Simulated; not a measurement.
# GeSe: the cost of one run

Program: an electronic-structure code. Level of theory: DFT PBE+D3(BJ), scalar-relativistic, plane waves, PAW. These are calculated values, not measurements.

18 further runs of the same task are left out: 18 set aside as unsound or not needed.

## (1) The structure to begin with

The structure is cubic, space group Fm-3m (No. 225). Conventional cell: a = 5.585 Å, b = 5.585 Å, c = 5.585 Å, α = 90.00°, β = 90.00°, γ = 90.00°. Ge (site symmetry m-3m) has 6 Se at 2.79 Å as nearest neighbours. Around Se (site symmetry m-3m) lie 6 Ge at 2.79 Å.

As a file:

```xyz
2
Lattice="0.0000 2.7925 2.7925 2.7925 0.0000 2.7925 2.7925 2.7925 0.0000" Properties=species:S:1:pos:R:3 pbc="T T T"
Ge    0.0000    0.0000    0.0000
Se    2.7925    2.7925    2.7925
```

It goes back to an entry of the Materials Project, which need not be the stable form.

It is the result of an earlier relaxation at this level (volume 21.78 Å³/atom; gap on the mesh: 0.19 eV).

## (2) The scan

The energy is mapped over volume and the cell's shape.

The axes are (1) volume per atom: 7 values from 18.29 to 25.26 Å³; (2) c/a of the conventional cell: 7 values from 0.886 to 1.128.

Nothing else is relaxed (symmetry fixes all fractional coordinates). Energies count from the relaxed crystal. Points are written as (first, second).

## (3) The run at (18.29 Å³, 0.923)

File input.yaml:

```yaml
crystal:
  lattice:
    - [0.0, 2.7064028961, 2.4974685925]
    - [2.7064028961, 0.0, 2.4974685925]
    - [2.7064028961, 2.7064028961, 0.0]
  atoms:
    - { symbol: Ge, position: [0.0, 0.0, 0.0] }
    - { symbol: Se, position: [0.5, 0.5, 0.5] }
basis:
  ecutwfc: 420
kpoints:
  mp_grid: { grid: [12, 12, 12] }
hamiltonian:
  xc: pbe
  pseudopotentials: { kind: paw, paw: { folder: soft_1 } }
  dispersion: d3bj
scf:
  occupations: { method: gaussian, width: 0.03 }
output:
  forces: true
  stress: true
  eigenvalues: true
```

Command:

```sh
dft run input.yaml --threads 1 --pin off --max-ram 2048MiB --backend cpu --events-out ev --progress --plain --runs-dir out
```

**Question.** How long does this run take on 1 thread of Intel Xeon Platinum 8375C at 2.90GHz (Ice Lake), shared host, and how much memory does it need?

About 4.2 s, with a peak of 0.42 GiB.
